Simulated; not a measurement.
**Te on an O site in HfO₂**

Level of theory: DFT PBE, scalar-relativistic, plane waves, PAW. Settings: 420 eV cutoff, 2×2×2 k-mesh, Gaussian smearing of 0.01 eV, no spin polarisation.

Host crystal, relaxed:

```
Hf O
1.0
     3.60430    0.00000    0.00000
     0.00000    3.60430    0.00000
     0.00000    0.00000    5.26397
Hf O
2 4
Direct
  0.50000 0.50000 0.50000
  0.00000 0.00000 0.00000
  0.00000 0.50000 0.69325
  0.50000 0.00000 0.80675
  0.50000 0.00000 0.30675
  0.00000 0.50000 0.19325
```

Supercell of 24 atoms, rows in host cell vectors: -2 0 0; 0 2 0; 1 -1 -1. Atoms relax at the host's cell from a start displaced at random by 0.05 Å near the defect, so other minima may exist. The cell is small, so energies carry finite-size errors of tenths of an eV. The host's Kohn–Sham gap is 4.67 eV. Atoms are taken from and returned to the elements' standard states.

Spin-orbit coupling is left out, which matters for the bands and energies of heavy elements.

Defect: Te on an O site set at (0.000, 0.500, 0.693) of the host cell. In charge 0 some atom moved by up to 1.2 Å, so the relaxed defect can differ in kind from the start. Before relaxation its nearest neighbours are 2 Hf at 2.07 Å, 2 Hf at 2.42 Å.

```json
{"charge": "0", "E_f at the valence band top (eV)": "9.81", "moment (μB)": "0.00", "largest move (Å)": "1.24", "atoms near the site": "1 Hf at 2.57 Å, 1 Hf at 2.60 Å, 1 Hf at 2.61 Å, 2 O at 2.77 Å, 1 O at 2.83 Å, 1 O at 2.87 Å, 1 O at 2.90 Å, 1 Hf at 2.90 Å, 1 O at 2.95 Å, 1 Hf at 2.97 Å"}
```

Timing: 5 of the runs behind this (inputs of 2 to 24 atoms) took 4.2 s to 3.7 min of wall time each (median 16 s), on 1 to 4 threads of Arm Neoverse V1 or Intel Xeon Platinum 8259CL (Skylake/Cascade Lake), where recorded. For example: PBE single point, 4.2 s on 4 threads; PBE relaxation, 3.7 min on 4 threads. This isn't a like-for-like benchmark. Some machines were shared with other jobs. The program was a development build.
